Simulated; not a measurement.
# PdSb: enthalpy against pressure

PdSb, P6_3/mmc, a = 4.110 Å, c = 5.638 Å. The structure is a COD entry; whether it is the stable form wasn't checked. The program: r2SCAN, PAW, 500 eV, Γ-centred 12×12×8 mesh on 4 atoms, Gaussian smearing 0.10 eV; no spin polarisation. Cell and atoms are relaxed at each pressure, and no other structure is tried, so the rows at high pressure may lie past a change of phase. y is the enthalpy over the state at zero pressure; there V0 = 20.616 Å³/atom. The pressures are the targets, met within 0.01 GPa.

```
P (GPa) y (eV/atom)
   -2.0      -0.2596
    0.0       0.0000
    2.0       0.2552
    5.0       0.6305
   10.0       1.2386
   20.0            ?
   40.0       4.5794
```

Task: Fit y = c1 P + c2 P² + c3 P³ to the other rows, say what c1 and c2 mean, and predict the missing value.

Result: Least squares on the rows shown. y = 0.12864 P − 0.00052044 P² + 4.1639×10⁻⁶ P³. Since dH/dP = V, c1 is V0: 0.12864 eV/GPa × 160.2 = 20.608 Å³ against 20.616; c2 = −V0/(2B0) gives B0 = 124 GPa, where a Birch–Murnaghan fit to the volumes of the same runs (not shown) gives 115 GPa: a cubic over this range folds the higher terms into c2. At P = 20.0 the fit asked for gives 2.3979 eV/atom. The run gave 2.4027 eV/atom, so the fit is 0.0048 eV/atom too low, 0.099 % of the span of the series, against an rms of 0.0001 eV/atom on the fitted rows. With a term in P⁴ added, a fit to the same known rows predicts 2.4033 eV/atom, so most of the miss is curvature that the known rows already hold.

Cost: 7 of the runs behind this (inputs of 4 atoms) took 2.1 to 3.8 min of wall time each (median 2.9 min), on one thread of Arm Neoverse V1. Among them: r2SCAN cell relaxation, 3.8 min. Launch command: `dft run input.yaml --threads 1 --pin off --max-ram 2560MiB --backend cpu --events-out ev --progress --plain --runs-dir out`. The hosts were shared with other jobs. The program was a development build.
